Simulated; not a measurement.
How the vibrations of NbRh change with volume

These are results of DFT PBEsol, scalar-relativistic, plane waves, PAW, not measurements. Cutoff 420 eV, 14×14×12 k-points (Γ-centred), Fermi-Dirac smearing of 0.15 eV. No spin polarisation. Phonons by linear response, acoustic sum rule imposed.

Equilibrium structure at this level:
```
Nb Rh
1.0
     2.82971    0.00000    0.00000
     0.00000    2.82971    0.00000
     0.00000    0.00000    3.83349
Nb Rh
1 1
Cartesian
  0.0000 0.0000 0.0000
  1.4149 1.4149 1.9167
```

In a metal, frequencies depend on the k mesh and the smearing, soft modes most.

Cells at 0.98 and 1.02 times the equilibrium volume were relaxed in shape and atoms as far as symmetry leaves them free; γ = −d ln ν / d ln V, modes matched by rank.

**Question.** Give the optical frequencies at Γ (cm⁻¹) at the three volumes and the mode Grüneisen parameters.

**Answer.**
```
0.98 V    V  1.02 V     γ  degeneracy
   164  155     147  2.62           2
   230  218     206  2.72           1
```

**Question.** What pressures hold the two strained cells, and what bulk modulus follows?

**Answer.** 5.08 GPa at 0.98 V and -4.56 GPa at 1.02 V, so B = −dP/d ln V ≈ 241 GPa.

Wall time of the runs, where recorded: PBEsol fixed-volume relaxation (2 runs, 2 atoms), 35 to 38 s each; PBEsol cell relaxation (2 atoms), 45 s; PBEsol phonon run (3 runs), 1.9 min each. They ran on one thread of Arm Neoverse V1. Each time covers all that its run computed. The hosts were shared, so the times are rough. The program was a development build.
